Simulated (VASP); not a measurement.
Runs of VASP 6.6.1 on SnAu. It takes space group P6_3/mmc (No. 194, hexagonal). The conventional cell has a = 4.361 Å, b = 4.361 Å, c = 5.594 Å, α = 90.00°, β = 90.00°, γ = 120.00°. Sn (site symmetry -6m2) has 6 Au at 2.88 Å as nearest neighbours. Au (site symmetry -3m) has 2 Au at 2.80 Å and 6 Sn at 2.88 Å as nearest neighbours. The cell is a database's computed one.

```tsv
task	level	potentials or basis	cell	k mesh	cutoff (eV)	gap on the mesh (eV)	pressure (GPa)	relaxed volume (Å³/atom)
relaxation of cell and atoms	PBEsol	VASP PAW PBE potentials, release 64 (Sn_d, Au)	relaxed	12 × 12 × 8	600	none	0.0	(a)
single point	PBEsol	VASP PAW PBE potentials, release 64 (Sn_d, Au)	as given	12 × 12 × 8	520	none	-1.8	-
relaxation of cell and atoms	PBEsol	VASP PAW PBE potentials, release 64 (Sn_d, Au)	relaxed	12 × 12 × 8	300	none	0.0	(b)
relaxation of cell and atoms	LDA	VASP PAW LDA potentials, release 64 (Sn_d, Au)	relaxed	12 × 12 × 8	600	none	0.0	22.03
relaxation of cell and atoms	RPBE	VASP PAW PBE potentials, release 64 (Sn_d, Au)	relaxed	12 × 12 × 8	600	none	0.0	24.64
relaxation of cell and atoms	PBEsol	VASP PAW PBE potentials, release 64 (Sn_d, Au)	relaxed	6 × 6 × 4	600	none	0.0	22.51
relaxation of cell and atoms	PBEsol	VASP PAW PBE potentials, release 64 (Sn, Au)	relaxed	12 × 12 × 8	580	none	0.0	22.51
```

Alike in all rows: no spin polarisation; smearing gaussian 0.1 eV.

Estimate the missing entries.

(a) 22.57; (b) 22.42.

Caveats: the PAW data sets were made with another functional, which shifts forces and pressure a little (some runs).

A k mesh can miss the band edges, and the runs leave out spin-orbit coupling on Au, Sn.

A gap of «none» marks a metal or a gap under the smearing width.

The runs don't all hold the same shells in valence.

Runs at the PBE level aren't shown here.

Wall time of the runs with 4 atoms in the input: PBEsol single point, 94 s; PBEsol cell relaxation (4 runs), 2.5 to 6.3 min each; LDA cell relaxation, 11 min; RPBE cell relaxation, 13 min. They ran on one MPI rank of Intel Xeon Platinum 8488C (Sapphire Rapids). Launch command: `mpirun -np 1 vasp_std > vasp.out`. The times give a sense of scale, and aren't a controlled comparison. The hosts were shared with other jobs, which can slow a run.
